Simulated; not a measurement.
# Vacancy on the N site of ThNF

The computed numbers are results of PBEsol, scalar-relativistic (no spin polarisation) in a plane-wave PAW code at 420 eV, 2×2×4 k-mesh, Gaussian smearing of 0.05 eV; PAW files: the program's generated set soft_2.

The chain of runs began from a structure of the Materials Project database, expanded in volume; all values here are this work's own. Such entries can be computed or ordered models and not known phases.

One N atom is removed from a 2×2×1 supercell (24 sites) at the volume of the relaxed crystal; the cell stays neutral and its atoms are relaxed. The perfect supercell:

```yaml
crystal:
  lattice:
    - [3.97365, 2.29419, 13.45666]
    - [-3.97365, 2.29419, 13.45666]
    - [0.00000, -2.29419, 6.72833]
  atoms:
    - { symbol: F, position: [0.06571, 0.06571, 0.13142] }
    - { symbol: F, position: [0.43429, 0.43429, 0.86858] }
    - { symbol: N, position: [0.31132, 0.31132, 0.62264] }
    - { symbol: N, position: [0.18868, 0.18868, 0.37736] }
    - { symbol: Th, position: [0.36938, 0.36938, 0.73877] }
    - { symbol: Th, position: [0.13062, 0.13062, 0.26123] }
    - { symbol: F, position: [0.06571, 0.56571, 0.13142] }
    - { symbol: F, position: [0.43429, 0.93429, 0.86858] }
    - { symbol: N, position: [0.31132, 0.81132, 0.62264] }
    - { symbol: N, position: [0.18868, 0.68868, 0.37736] }
    - { symbol: Th, position: [0.36938, 0.86938, 0.73877] }
    - { symbol: Th, position: [0.13062, 0.63062, 0.26123] }
    - { symbol: F, position: [0.56571, 0.06571, 0.13142] }
    - { symbol: F, position: [0.93429, 0.43429, 0.86858] }
    - { symbol: N, position: [0.81132, 0.31132, 0.62264] }
    - { symbol: N, position: [0.68868, 0.18868, 0.37736] }
    - { symbol: Th, position: [0.86938, 0.36938, 0.73877] }
    - { symbol: Th, position: [0.63062, 0.13062, 0.26123] }
    - { symbol: F, position: [0.56571, 0.56571, 0.13142] }
    - { symbol: F, position: [0.93429, 0.93429, 0.86858] }
    - { symbol: N, position: [0.81132, 0.81132, 0.62264] }
    - { symbol: N, position: [0.68868, 0.68868, 0.37736] }
    - { symbol: Th, position: [0.86938, 0.86938, 0.73877] }
    - { symbol: Th, position: [0.63062, 0.63062, 0.26123] }
```

Question: What does it cost to form the vacancy, with the atom put into elemental N in its standard state?

Answer: 4.79 eV. So small a cell and so coarse a mesh can leave errors of tenths of an eV, and no charge states or corrections are included, none for the binding of the gas molecule. The vacancy's nearest images are 7.1 Å away.

The relaxed cell with the vacancy (pressure 0.1 GPa against 0.0 GPa without it; gap zero (metallic) against 2.63 eV):

```xyz
23
Lattice="3.9736 2.2942 13.4567 -3.9736 2.2942 13.4567 0.0000 -2.2942 6.7283" Properties=species:S:1:pos:R:3 pbc="T T T"
F     0.0410   -0.0271    2.6558
F    -0.0071   -0.0015   17.5256
N    -0.0120    0.0034   12.5752
N     0.0307    0.0173    7.6367
Th    0.0275   -0.0115   14.8900
Th   -0.0062   -0.0093    5.2843
F    -1.9868    1.2004    9.3675
F    -1.9868    1.1441   24.2740
N    -1.9868    1.1376   19.3092
Th   -1.9868    1.1759   21.6303
Th   -1.9868    1.1513   11.9376
F     1.9868    1.1494    9.4404
F     1.9868    1.1528   24.2227
N     1.9868    1.1519   19.3033
N     1.9868    1.1105   14.3618
Th    1.9868    1.1438   21.6234
Th    1.9868    1.1578   12.0094
F    -0.0410    2.2671   16.1125
F     0.0071    2.2927   30.9823
N     0.0120    2.2976   26.0318
N    -0.0307    2.3115   21.0934
Th   -0.0275    2.2827   28.3467
Th    0.0062    2.2849   18.7409
```

The neutral vacancy leaves extra electrons or holes in part-filled levels, which the small cell broadens into a band; a real vacancy in this insulator may well be charged, and its electrons could form moments, which this run without spin can't show.

Question: Atom 20 (N) hops into the vacancy (2.90 Å between the ideal sites). What barrier does a climbing-image nudged elastic band with 5 inner images give?

Answer: 2.19 eV, with the band's forces under the loose tolerance of 0.08 eV/Å after 10 iterations. Energies along the band (eV): 0.00, 0.38, 1.49, 2.19, 1.49, 0.38, 0.00.

Question: With an assumed attempt frequency of 10¹³ s⁻¹, how often would the atom hop at 300 K and at 1000 K?

Answer: Rate = ν exp(−E/k_BT): at 300 K, exp(−2.19/0.0259) gives about 2 × 10⁻²⁴ s⁻¹, at 1000 K, exp(−2.19/0.0862) gives about 9 × 10¹ s⁻¹. An error of 0.1 eV in the barrier changes the rate at 300 K by a factor of about 50.

Cost of the band: 16 min on 8 threads of Arm Neoverse V2, on a shared host, peak memory 4 GiB.

These numbers lack spin–orbit coupling. The cell is a metal with an odd number of electrons, and spin polarisation wasn't tried. The k-mesh is coarse, so small energy differences aren't converged.
